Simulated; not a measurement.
Input and command of a calculation (plane waves; scalar-relativistic PAW potentials unless the input names others):

```yaml
crystal:
  lattice:
    - [1.7132924525, 0.9891698586, 2.9115578036]
    - [-1.7132924525, 0.9891698586, 2.9115578036]
    - [0.0, -1.9783397173, 2.9115578036]
  atoms:
    - { symbol: P, position: [0.2340199604, 0.2340199604, 0.2340199604] }
    - { symbol: P, position: [0.7659800396, 0.7659800396, 0.7659800396] }
basis:
  ecutwfc: 500
kpoints:
  mp_grid: { grid: [15, 15, 15] }
hamiltonian:
  xc: b3-lyp
scf:
  occupations: { method: gaussian, width: 0.1 }
  max_iter: 80
output:
  forces: true
  eigenvalues: true
  stress: true
```

```bash
dft run input.yaml --threads 1 --pin off --max-ram 2560MiB --backend cpu --events-out ev --progress --plain --runs-dir out
```

Task: What will the program do with this input?

Result: The program refuses it, because of an unknown functional (hamiltonian.xc: "r2scan" → "b3-lyp"; the functional meant is spelt b3lyp). With the sound run's settings it is accepted.

Abridged log:
```
Error: YAML parse error: error: line 14 column 7: hamiltonian.xc: unknown variant `b3-lyp`, expected one of `lda`, `lda-pw`, `pw92`, `pbe`, `pbesol`, `rpbe`, `revpbe`, `blyp`, `pbe0`, `revpbe0`, `b3lyp`, `b3lyp5`, `hse06`, `wpbeh`, `hiss`, `lc_wpbe`, `cam_b3lyp`, `hf`, `r2scan`, `r2scanh`, `r2scan0`, `r2scan50`
  --> <input>:14:7
   |
12 |   mp_grid: { grid: [15, 15, 15] }
13 | hamiltonian:
14 |   xc: b3-lyp
   |       ^ hamiltonian.xc: unknown variant `b3-lyp`, expected one of `lda`, `lda-pw`, `pw92`, `pbe`, `pbesol`, `rpbe`, `revpbe`, `blyp`, `pbe0`, `revpbe0`, `b3lyp`, `b3lyp5`, `hse06`, `wpbeh`, `hiss`, `lc_wpbe`, `cam_b3lyp`, `hf`, `r2scan`, `r2scanh`, `r2scan0`, `r2scan50`
15 | scf:
16 |   occupations: { method: gaussian, width: 0.1 }
   |
```